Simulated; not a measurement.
## CdP2, relaxation

The input file (plane waves):

```yaml
crystal:
  lattice:
    - [9.832736, 0.0, 0.0]
    - [0.0, 5.371256, 0.0]
    - [0.0, 0.0, 5.135866]
  atoms:
    - { symbol: P, position: [0.9926, 0.2697, 0.9324] }
    - { symbol: P, position: [0.0074, 0.7303, 0.4324] }
    - { symbol: P, position: [0.5074, 0.7697, 0.4324] }
    - { symbol: P, position: [0.4926, 0.2303, 0.9324] }
    - { symbol: P, position: [0.1186, 0.4458, 0.585] }
    - { symbol: P, position: [0.8814, 0.5542, 0.085] }
    - { symbol: P, position: [0.3814, 0.9458, 0.085] }
    - { symbol: P, position: [0.6186, 0.0542, 0.585] }
    - { symbol: Cd, position: [0.1529, 0.1016, 0.2606] }
    - { symbol: Cd, position: [0.8471, 0.8984, 0.7606] }
    - { symbol: Cd, position: [0.3471, 0.6016, 0.7606] }
    - { symbol: Cd, position: [0.6529, 0.3984, 0.2606] }
  symmetry: { tolerance: 0.0003 }
kpoints:
  mp_grid: { grid: [3, 5, 5], shift: [0, 0, 0] }
magnetization:
  spin_polarized: false
scf:
  occupations: { method: fermi_dirac, width: 0.0296 }
  lower_state_search: "off"
hamiltonian:
  pseudopotentials: { kind: paw }
  xc: r2scan
basis:
  ecutwfc: 500
  fft_grid_basis: typed
relax:
  max_steps: 60
  cell: { p_target: 0.0 }
output:
  forces: true
  stress: true
  eigenvalues: true
  bader: true
  populations: true
  elf: true
  write_potential: true
  volumetric_format: npy
  dos:
    e_range: [-12, 8]
    de: 0.05
    projected: { site_lists: { Cd: [Cd], P: [P] } }
  write_density: true
checkpoint:
  read: saved_state
```

Run with:

```bash
dft run input.yaml --threads 2 --pin off --max-ram 3584MiB --backend cpu --events-out ev --progress --plain --runs-dir out
```

Origin of the cell: a database entry, scaled a little.

The saved state is a converged single point of the same cell.

Steps («new basis» is an SCF on plane waves selected anew at the same cell):

| step | ΔF (meV/atom) | max force component (eV/Å) | P (GPa) | volume (Å³) | SCF iterations | step was |
| --- | --- | --- | --- | --- | --- | --- |
| 1 | 0.0 | 1.919 | 4.15 | 271.25 | 5 | accepted |
| 2 | -72.1 | 0.496 | -0.88 | 284.96 | 7 | accepted |
| 3 | -82.2 | 0.368 | 1.12 | 277.03 | 6 | accepted |
| 4 | -86.2 | 0.074 | -0.16 | 281.21 | 6 | accepted |
| 5 | -86.3 | 0.022 | -0.02 | 280.63 | 6 | accepted |
| 6 | -86.5 | 0.005 | -0.01 | 280.68 | 6 | accepted |
| 7 | -86.7 | 0.005 | 0.00 | 280.68 | 5 | new basis |

Before:

Space group Pna2_1 (No. 33); the run's cell has a = 9.833 Å, b = 5.371 Å, c = 5.136 Å, α = 90.00°, β = 90.00°, γ = 90.00°. Shortest distances: P–P 2.04 Å, Cd–P 2.48 Å.

The relaxed structure.

Space group Pna2_1 (No. 33); the run's cell has a = 9.935 Å, b = 5.432 Å, c = 5.201 Å, α = 90.00°, β = 90.00°, γ = 90.00°. Shortest distances: P–P 2.17 Å, Cd–P 2.55 Å.

```yaml
crystal:
  lattice:
    - [9.93487, 0.00000, 0.00000]
    - [0.00000, 5.43185, 0.00000]
    - [0.00000, 0.00000, 5.20114]
  atoms:
    - { symbol: P, position: [0.99364, 0.27366, 0.90989] }
    - { symbol: P, position: [0.00636, 0.72634, 0.40989] }
    - { symbol: P, position: [0.50636, 0.77366, 0.40989] }
    - { symbol: P, position: [0.49364, 0.22634, 0.90989] }
    - { symbol: P, position: [0.11995, 0.44146, 0.60688] }
    - { symbol: P, position: [0.88005, 0.55854, 0.10688] }
    - { symbol: P, position: [0.38005, 0.94146, 0.10688] }
    - { symbol: P, position: [0.61995, 0.05854, 0.60688] }
    - { symbol: Cd, position: [0.15231, 0.10144, 0.26124] }
    - { symbol: Cd, position: [0.84769, 0.89856, 0.76124] }
    - { symbol: Cd, position: [0.34769, 0.60144, 0.76124] }
    - { symbol: Cd, position: [0.65231, 0.39856, 0.26124] }
```

```
Free energy lowered by                                                                 : 86.7 meV/atom
Volume change                                                                          : 3.48 %
Final pressure                                                                         : 0.00 GPa
Relaxation steps listed                                                                : 7
Formation energy (elements under the same functional, gases as molecules, uncorrected) : -0.203 eV/atom
Gap on the mesh                                                                        : 1.72 eV
```

Caveats: the relaxation held the start's symmetry, so the end may be a saddle point.

It ran for 7 min on 2 threads of Arm Neoverse V1, with other jobs on the host, peak memory 1.2 GiB, from a saved density.
